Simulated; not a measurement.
Density of states of MgCl2 (P-3m1, a = 3.624 Å, b = 3.624 Å, c = 5.859 Å, α = 90.00°, β = 90.00°, γ = 120.00°), in states per eV and primitive cell, averaged over bins of 0.5 eV. Computed with an electronic-structure code, DFT PBE+D3(BJ), scalar-relativistic, plane waves, PAW.

Plane waves to 420 eV, a k mesh through Γ of 9×9×4 on the computed 3-atom cell and Gaussian smearing (0.02 eV); no spin polarisation.

The cell is relaxed at this level. The states (both spins) are summed by tetrahedra on a 14×14×6 mesh at the self-consistent density. Energies are bin centres; the table starts no lower than −8 eV and ends at 6 eV, or lower where the solved bands end.

The gap is 5.54 eV at this level, with the zero inside it.

```tsv
E − E_F (eV)	total	Cl 3p	Mg 3s	Cl 3s
-6.00	2.43	1.98	0.38	0.04
-5.50	3.89	3.52	0.21	0.10
-5.00	1.55	1.49	0.02	0.01
-4.50	2.83	2.75	0.02	0.01
-4.00	4.44	4.35	0.01	0.01
-3.50	6.63	6.55	0.01	0.01
-3.00	2.23	2.22	0.00	0.00
-2.50	0.00	0.00	0.00	0.00
-2.00	0.00	0.00	0.00	0.00
-1.50	0.00	0.00	0.00	0.00
-1.00	0.00	0.00	0.00	0.00
-0.50	0.00	0.00	0.00	0.00
0.00	0.00	0.00	0.00	0.00
0.50	0.00	0.00	0.00	0.00
1.00	0.00	0.00	0.00	0.00
1.50	0.00	0.00	0.00	0.00
2.00	0.00	0.00	0.00	0.00
2.50	0.00	0.00	0.00	0.00
3.00	0.04	0.00	0.03	0.01
3.50	0.15	0.02	0.10	0.02
4.00	0.96	0.14	0.53	0.06
4.50	2.34	0.35	1.17	0.10
5.00	1.95	0.14	0.43	0.02
5.50	1.78	0.03	0.07	0.01
```

The columns after the total are the Löwdin projections on the occupied valence shells of the potentials. The rest of the total lies in shells that are empty in the free atom, which aren't projected, and between the atoms.

This form isn't the usual stable structure of the compound.

Cost: 1 run of about 0.37 core-minutes, on Arm Neoverse V1 (shared hosts).